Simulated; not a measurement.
A series in volume per atom on Sn

Results calculated with an electronic-structure code, not measured. Periodic Kohn-Sham DFT of a crystal at fixed atoms; pressure and stress are positive in compression; the energy is the free energy less that of spherical unpolarised free atoms; site moments are those in the method's own spheres, positive along +z.

Cell of the first row (space group I4/mmm, No. 139):
```
Sn
1.0
     -1.9881     1.9881     1.6271
      1.9881    -1.9881     1.6271
      1.9881     1.9881    -1.6271
Sn
1
Direct
  0.00000 0.00000 0.00000
```

Settings of every row: method all-electron LAPW; functional PBE; relativity scalar; k mesh 16x16x16; filling fermi-dirac; smearing width 0.05 eV; basis error target 1 meV/atom; nucleus gaussian.

Atom start moment: 0 on all atoms.

Limits: the cell comes from a prototype or a list of computed structures and needn't be the stable phase.

```csv
row,volume per atom (Å³),pressure (GPa),energy less free atoms (eV/atom)
1,25.726,4.651,-3.7338
2,26.533,2.678,-3.7521
3,27.353,?,?
4,28.174,-0.441,-3.7627
5,28.995,-1.647,-3.7572
```

Question: what pressure and energy less free atoms should row 3 give?

Worked fit of pressure. Take u = (V_r/V)^(2/3) − 1 with V_r = 27.354 Å³ an atom, which is twice the finite (Eulerian) strain; such expansions in the strain, on which the Birch-Murnaghan equation of state is built, carry the rest volume and the bulk modulus. The shown rows have u = 0.04176, 0.02052, -0.0195, -0.0381. Least squares give pressure = 0.9845 + 77.942 × u + 234.78 × u² GPa; a straight line predicts inner rows, each left out in turn, worse (root mean square 0.22 against 0.012 GPa). The rows lie off it by 0.002, -0.005, 0.005, -0.003 (root mean square 0.004 GPa). The pressure vanishes at u = -0.0132, or V = 27.9 Å³ an atom, and there the bulk modulus at fixed shape and fractions is B = −V dP/dV = (2/3)(1 + u) dP/du = 47.2 GPa. Letting shape and atoms relax would as a rule lower it, by much in layered, chain or molecular crystals. The withheld row has u = 2e-05, so the fit gives 0.9845 + 77.942 × (2e-05) + 234.78 × (2e-05)² = 0.986 GPa.

The calculation gave 0.987 GPa. The fit lies 0.001 GPa (0.016 % of the column's range) below it, one unit of the last digit.

Worked fit of energy less free atoms. Take u = (V_r/V)^(2/3) − 1 with V_r = 27.354 Å³ an atom, which is twice the finite (Eulerian) strain; such expansions in the strain, on which the Birch-Murnaghan equation of state is built, carry the rest volume and the bulk modulus. The shown rows have u = 0.04176, 0.02052, -0.0195, -0.0381. Least squares give energy less free atoms = −3.7614 + 0.2571 × u + 9.66 × u² eV/atom; a straight line predicts inner rows, each left out in turn, worse (root mean square 0.0089 against 0.00011 eV/atom). All shown rows lie on it to the printed digit. Its lowest point lies at u = -0.0133, or V = 27.91 Å³ an atom, and the curvature there gives the bulk modulus at fixed shape and fractions, B = (4/9)(1 + u)² E″(u)/V = 48 GPa. Letting shape and atoms relax would as a rule lower it, by much in layered, chain or molecular crystals. The withheld row has u = 2e-05, so the fit gives −3.7614 + 0.2571 × (2e-05) + 9.66 × (2e-05)² = -3.7614 eV/atom.

The calculation gave -3.7614 eV/atom. The fit meets it to the printed digit.

Time and hardware: 5 timed runs behind this needed 25 to 34 s of wall time each (median 28 s), on one thread (processor not recorded). The program was a development build.
